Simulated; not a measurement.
# Calculated gradients around a point defect for TiO2 with Ga replacing Ti

Defect: Ga replacing Ti, cell charge -1, 36 atoms; a supercell of TiO2 (rutile type, P4_2/mnm) built from a structure deposited in the COD, with the ions relaxed around the defect (PBE).

Space group Pmmm (No. 47); a = 6.4944, b = 6.4944, c = 8.8722 Å.

| site | Wyckoff | site symmetry | x | y | z |
| --- | --- | --- | --- | --- | --- |
| Ga | 1a | mmm | 0.0000 | 0.0000 | 0.0000 |
| Ti2 | 2q | mm2 | 0.0000 | 0.0000 | 0.3308 |
| Ti4 | 1f | mmm | 0.5000 | 0.5000 | 0.0000 |
| Ti5 | 2t | mm2 | 0.5000 | 0.5000 | 0.3335 |
| Ti7 | 2s | mm2 | 0.5000 | 0.0000 | 0.1645 |
| Ti8 | 1d | mmm | 0.5000 | 0.0000 | 0.5000 |
| Ti10 | 2r | mm2 | 0.0000 | 0.5000 | 0.1664 |
| Ti11 | 1g | mmm | 0.0000 | 0.5000 | 0.5000 |
| O13 | 2i | 2mm | 0.3063 | 0.0000 | 0.0000 |
| O14 | 4w | .m. | 0.3051 | 0.0000 | 0.3338 |
| O16 | 2k | 2mm | 0.8034 | 0.5000 | 0.0000 |
| O17 | 4x | .m. | 0.8028 | 0.5000 | 0.3345 |
| O19 | 4v | m.. | 0.5000 | 0.3050 | 0.1668 |
| O20 | 2p | m2m | 0.5000 | 0.3045 | 0.5000 |
| O22 | 4u | m.. | 0.0000 | 0.8005 | 0.1703 |
| O23 | 2n | m2m | 0.0000 | 0.8034 | 0.5000 |

One atom of each set is listed.

Level of theory: DFT, PBE, plane waves and PAW, scalar-relativistic, 420 eV cutoff, Γ-centred 3×3×2 k-points, Fermi–Dirac smearing 0.01 eV, cell charge -1.

V_zz is the principal component of the electric field gradient with the largest magnitude, η = (V_xx − V_yy)/V_zz and C_Q = eQV_zz/h.

Moments used: Q(69Ga) = 171.0 mb; Q(17O) = -25.58 mb; Q(47Ti) = 302.0 mb.

The last gradient column comes from a run on the pure host: its own cell of 6 atoms at the same lattice, PBE, 7×7×11 k-points, ions relaxed with PBE. Small differences can come from the two k-meshes. Its pressure is 5 GPa.

Question: List the sites by distance from the defect with their parameters.

Answer: The run is not spin-polarised.

```
site  atoms alike  distance (Å)  V_zz (10²¹ V/m²)     η  C_Q (MHz)  V_zz (η) in the pure host
  Ga            1          0.00             -1.34  0.45      -5.53            Ti -1.99 (0.09)
 O13            2          1.99              4.48  0.55      -2.77                2.39 (1.00)
 O22            4          1.99              3.58  0.93      -2.21                2.39 (1.00)
 Ti2            2          2.94             -2.26  0.50      -16.5               -1.99 (0.09)
 O16            2          3.49             -2.65  0.93       1.64                2.39 (1.00)
 Ti7            2          3.56             -2.55  0.54      -18.6               -1.99 (0.09)
Ti10            2          3.57              2.17  0.59       15.8               -1.99 (0.09)
 Ti8            1          5.50             -2.47  0.41      -18.0               -1.99 (0.09)
 O20            2          5.84             -2.63  0.92       1.62                2.39 (1.00)
```

The nearest sites are listed, then the nearest (where missing) and the farthest of each element, and those where the tensor moves most: 9 of 16 sites, with |V_zz| up to 2.89 on the others.

Against the pure host, among the host's own atoms, the gradient tensor moves most on Ti10 at 3.57 Å, by 2.81 along its most changed direction (V_zz from -1.99 to 2.17, now along another axis); on O20, the farthest listed (5.84 Å), it moves by 0.24. On O22, O16, Ti10 and O20 the largest value lies along another axis than in the host, so the two V_zz can't be compared directly.

The impurity has 6 O at 1.99 Å.

The defect repeats with the cell of 36 atoms, so it feels its images. O16, Ti7, Ti10, Ti8 and O20 lie about as near to a second image as to the first, so V_zz and η there (zeros too) aren't those beside a lone defect. The relaxation keeps the site symmetry mmm of the start, so the impurity can't leave its site; a start off the site could end lower. A uniform background compensates the cell's charge. Where η is near 1 the sign of V_zz means little.

Run times: of two timed runs behind this (inputs of 6 to 36 atoms), the shorter took 16 s of wall time and the longer 3.2 min, on one thread of Arm Neoverse V2. Launch command: `dft run input.yaml --threads 1 --pin off --max-ram 3072MiB --backend cpu --events-out ev --progress --plain --runs-dir out`. The machines were shared with other jobs. The program was a development build.
